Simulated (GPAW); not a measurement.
The system is YAs.

```
Y As
1.0
     0.00000    2.90500    2.90500
     2.90500    0.00000    2.90500
     2.90500    2.90500    0.00000
Y As
1 1
Direct
  0.50000 0.50000 0.50000
  0.00000 0.00000 0.00000
```

| Item | Value |
| --- | --- |
| Program | GPAW 26.7.0 |
| Task | single point |
| Functional | PBE |
| Potentials or basis | GPAW PAW data sets (gpaw-data 1.2.1) |
| Cutoff | 600 eV |
| Basis | pw |
| k mesh | 8 × 8 × 8 |
| Occupations | fermi-dirac, width 0.05 eV |
| Spin | no spin polarisation |

On this cell: pressure 0.5 GPa; largest force zero by symmetry; band gap on the k mesh none (metal or under the smearing width).

The same run follows on a disturbed copy (atoms moved at random, drawn with an rms of 0.05 Å):

```xyz
2
Lattice="0.0000 2.9050 2.9050 2.9050 0.0000 2.9050 2.9050 2.9050 0.0000" Properties=species:S:1:pos:R:3 pbc="T T T"
Y     2.9197    2.9302    2.9220
As    0.0013    0.0209    0.0325
```

Question: What does the disturbed cell give?

Answer: The energy (extrapolated to zero smearing) moves by +0.6 meV/atom; pressure 0.5 GPa; largest force 0.105 eV/Å; band gap on the k mesh none (metal or under the smearing width).

Forces in eV/Å, atoms in the order of the input:
```
Y   -0.067 -0.022  0.078
As   0.067  0.022 -0.078
```

Of two timed runs behind this (PBE single point; inputs of 2 atoms), the shorter took 14 s of wall time and the longer 1.8 min, on one thread of Arm Neoverse V2. The hosts were shared with other jobs, which can slow a run.
